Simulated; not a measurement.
**Which way does ZrO2 + SnSe2 ⇌ ZrSe2 + SnO2 run?**

Plane-wave DFT with scalar-relativistic PAW potentials, cutoff 500 eV, Γ-centred meshes chosen by cell and gap, Gaussian smearing with energies taken to zero width. Every cell was relaxed (cell and atoms) in a run of its own, within the symmetry of its start. Functional: r2SCAN.

Total energies hold large constants for each element; a whole number of eV per atom of each element is taken off below, which cancels in a balanced reaction.

```tsv
compound	lowest structure computed	structures tried	V (Å³/atom)	gap on mesh (eV)	E (eV per formula unit, common shift removed)
ZrO2	P2_1/c	12	11.81	4.16	-11.2279
SnSe2	P-3m1	2	27.78	1.04	-1.1734
ZrSe2	P-3m1	5	26.86	0.80	-5.0195
SnO2	P4_2/mnm	10	12.08	1.77	-5.2140
```

**Question.** Work out the reaction energy at 0 K.

**Answer.** ΔE = E(ZrSe2) + E(SnO2) − E(ZrO2) − E(SnSe2) = 2.168 eV, or 209 kJ per mole of reaction (361 meV/atom). The left side is lower: Zr takes O and Sn takes Se. Pauling's electronegativities (Zr 1.33, Sn 1.96; O 3.44, Se 2.55) would pair Zr with O, the most ionic bond; the result follows that. All four are computed as solids; where they are solids at ordinary conditions entropy changes little. A lower structure that wasn't tried would shift the value, and mixed crystals may lie lower than either side.

An odd mesh misses points on the zone edge, so a gap read on it can be too wide. Each cell of SnSe2, ZrSe2 holds layers, and r2SCAN describes their binding at middle range but leaves out its long-range dispersion part.

Cost: 4 timed runs behind this (r2SCAN cell relaxation; inputs of 3 to 12 atoms) took 14 s to 5.3 min of wall time each, on 1 to 2 threads of various Arm Neoverse and Intel Xeon processors. Launch command of the longest: `dft run input.yaml --threads 2 --pin off --max-ram 5120MiB --backend cpu --events-out ev --progress --plain --runs-dir out`. The hosts were shared, so the times are rough. The program was a development build.
